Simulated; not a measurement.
C: a phonon run with SCF threshold 0.01 eV

These are results of an electronic-structure code, DFT LDA, scalar-relativistic, plane waves, PAW, not measurements.

Launched with:
```bash
dft run input.yaml --threads 1 --pin off --max-ram 3072MiB --backend cpu --events-out ev --progress --plain --runs-dir out
```

Input (bare energies are in eV):
```yaml
crystal:
  lattice:
    - [1.2228066819, -2.1167318658, 0.0]
    - [1.2228066819, 2.1167318658, 0.0]
    - [0.0, 0.0, 6.7225117217]
  atoms:
    - { symbol: C, position: [0.0833124673, 0.9166875327, 0.75] }
    - { symbol: C, position: [0.5833124673, 0.4166875327, 0.25] }
    - { symbol: C, position: [0.9166875327, 0.0833124673, 0.25] }
    - { symbol: C, position: [0.4166875327, 0.5833124673, 0.75] }
basis:
  ecutwfc: 420
kpoints:
  mp_grid: { grid: [18, 18, 6] }
hamiltonian:
  xc: lda
scf:
  occupations: { method: fermi_dirac, width: 0.15 }
  max_iter: 100
  convergence: { dr2_threshold: 0.01 }
output:
  eigenvalues: true
phonons:
  method: dfpt
```

From the output:
```
--- Phonons (Γ-DFPT): 3 representative perturbations + reference, on 364 of 1944 k-points (Σ response iterations 6) ---
  k mesh reduced under 4 symmetry operations, with k and −k counted as one. Each operation leaves every solved displacement unchanged or reverses it
  ASR residual: 6.447e-4 → 0.000e0 eV/Å²; symmetrization residual: 8.358e-14 eV/Å²
  ASR residual per site (eV/Å²): 6.45e-4 6.45e-4 6.45e-4 6.45e-4
  Γ frequencies (cm⁻¹): -35.42 0.00 0.00 0.00 53.31 108.69 886.53 889.68 1593.08 1598.30 1598.90 1609.36
  non-analytic LO–TO correction: not included (Born effective charges unavailable; polar crystals: no LO–TO splitting at Γ)
```

Time: 43 s on 1 thread of Arm Neoverse V1 (shared host), peak memory 0.74 GiB.

Beside the reference run (Cutoff 420 eV, 18×18×6 k-points (Γ-centred), Fermi-Dirac smearing of 0.15 eV. No spin polarisation. Phonons by linear response, acoustic sum rule imposed.), the optical modes at Γ (cm⁻¹, by rank, not all listed, no LO field; i marks imaginary):
```csv
setting,mode 1,mode 2,mode 8,mode 9
reference run,35i,53,1599,1609
SCF threshold 0.01 eV,35i,53,1599,1609
```

Without a gap, frequencies and elastic constants depend on the k mesh and the smearing, soft modes and shear constants most. The crystal is built of layers and no dispersion correction was added, so the binding between them is poorly described, and with it their spacing and whatever depends on it.

This form isn't the element's structure at ambient conditions. The bands only touch here, so at this level the crystal is a zero-gap semiconductor or semimetal, not an ordinary metal.